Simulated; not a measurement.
How much do the gradients of TaNO depend on the method?

Cell: a structure deposited in the COD, ions relaxed with PBE at fixed cell.

Space group C2/m (No. 12); a = 12.9862, b = 3.8909, c = 6.7254 Å, β = 107.41°.

| site | Wyckoff | site symmetry | x | y | z |
| --- | --- | --- | --- | --- | --- |
| Ta1 | 4i | m | 0.6028 | 0.0000 | 0.2076 |
| Ta3 | 4i | m | 0.3103 | 0.0000 | 0.1948 |
| N5 | 4i | m | 0.7595 | 0.0000 | 0.1482 |
| N7 | 4i | m | 0.4455 | 0.0000 | 0.1367 |
| O9 | 4i | m | 0.1338 | 0.0000 | 0.2110 |
| O11 | 4i | m | 0.3597 | 0.0000 | 0.4933 |

One atom of each set is listed; the run and its k-mesh use a cell of 12 atoms with edges of 6.78, 6.78, 6.73 Å.

First run. Level of theory: DFT, PBE, plane waves and PAW, scalar-relativistic, 420 eV cutoff, Γ-centred 8×8×5 k-points, Fermi–Dirac smearing 0.02 eV.

```json
{"site": "Ta1", "V_zz (10²¹ V/m²)": "-5.77", "η": "0.34"}
{"site": "Ta3", "V_zz (10²¹ V/m²)": "13.72", "η": "0.16"}
{"site": "N5", "V_zz (10²¹ V/m²)": "-0.54", "η": "0.34"}
{"site": "N7", "V_zz (10²¹ V/m²)": "-1.91", "η": "0.80"}
{"site": "O9", "V_zz (10²¹ V/m²)": "-2.76", "η": "0.84"}
{"site": "O11", "V_zz (10²¹ V/m²)": "1.24", "η": "0.57"}
```

Second run. The same atoms and settings, except that the functional is PBEsol.

Question: What does the second run give?

Answer: 

```csv
site,V_zz,η,change of V_zz
Ta1,-5.89,0.35,-0.12
Ta3,13.60,0.16,-0.12
N5,-0.52,0.58,+0.02
N7,-2.04,0.80,-0.13
O9,-2.65,0.81,+0.11
O11,1.10,0.65,-0.14
```

The largest change of V_zz is on O11, from 1.24 to 1.10. In per cent, |V_zz| changes by -1 to +2 on Ta, -3 to +7 on N, -11 to -4 on O (all sites that start above 0.5). Where |V_zz| stays above 0.1, η moves most on N5, from 0.34 to 0.58.

Without spin–orbit coupling the gradients at and beside Ta can be off by some per cent, at some sites by more.
For the first run: At this cell the principal stresses reach 5 GPa in size with PBE, which can matter for small gradients. With these PAW files V_zz is typically within 2 to 3 % of all-electron values, but misses above 10 % occur on Ta.

Timing: of two timed runs behind this (inputs of 12 atoms), the shorter took 13 s of wall time and the longer 31 s, on 4 threads of Intel Xeon 6975P-C (Granite Rapids). Launch command: `dft run input.yaml --threads 4 --pin off --max-ram 8192MiB --backend cpu --events-out ev --progress --plain --runs-dir out`. The hosts were shared, so the times are rough. The program was a development build.
